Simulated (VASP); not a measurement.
Runs of VASP 6.6.1 on BeS. Symmetry: F-43m, No. 216, cubic system. Conventional cell: a = 4.850 Å, b = 4.850 Å, c = 4.850 Å, α = 90.00°, β = 90.00°, γ = 90.00°. S (site symmetry -43m) is surrounded by 4 Be at 2.10 Å. Be (site symmetry -43m) is surrounded by 4 S at 2.10 Å. 

| task | level | potentials or basis | cell | cutoff (eV) | smearing | other keys | gap on the mesh (eV) | pressure (GPa) |
| --- | --- | --- | --- | --- | --- | --- | --- | --- |
| single point | AM05+D4 | VASP PAW PBE potentials, release 64 (S, Be) | as given | 520 | fermi-dirac 0.02 eV | ALGO = Normal | 3.09 | (b) |
| relaxation of the atoms | RPBE+D3 | VASP PAW PBE potentials, release 64 (S, Be_sv) | atoms relaxed from: atoms moved at random, drawn with an rms of 0.05 Å | 520 | gaussian 0.05 eV | - | 3.31 | -0.7 |
| density of states | RPBE | VASP PAW PBE potentials, release 64 (S, Be) | atoms moved at random, drawn with an rms of 0.1 Å | 500 | gaussian 0.05 eV | - | 2.85 | 4.9 |
| optical spectrum | PBEsol+rVV10 | VASP PAW PBE potentials, release 64 (S, Be) | as given | 520 | gaussian 0.05 eV | - | 3.00 | (a) |
| single point | RPBE | VASP PAW PBE potentials, release 64 (S, Be) | as given | 500 | gaussian 0.02 eV | - | 3.31 | 3.8 |

Alike in all rows: no spin polarisation; k mesh 9 × 9 × 9.

Problem. Estimate the missing entries.

Solution. (a) -0.8; (b) -1.6.

Caveats: the PAW data sets were made with another functional, which shifts forces and pressure a little; an odd mesh through Γ misses points on the zone boundary, where band edges often lie; spectra need much finer meshes, so this one isn't converged (some runs); independent-particle spectra lack excitons (some runs).

The runs don't all hold the same shells in valence.

Runs at the PBE level aren't shown here.

Time and hardware: 5 timed runs behind this (inputs of 2 atoms) needed 8.1 s to 2.4 min of wall time each (median 46 s), on one MPI rank of Intel Xeon Platinum 8559C (Emerald Rapids). Of these: RPBE single point, 8.1 s; AM05+D4 single point, 11 s; RPBE+D3 relaxation, 2.4 min. Launch command of the longest: `mpirun -np 1 vasp_std > vasp.out`. Each time covers all that its run computed. The hosts were shared with other jobs, which can slow a run.
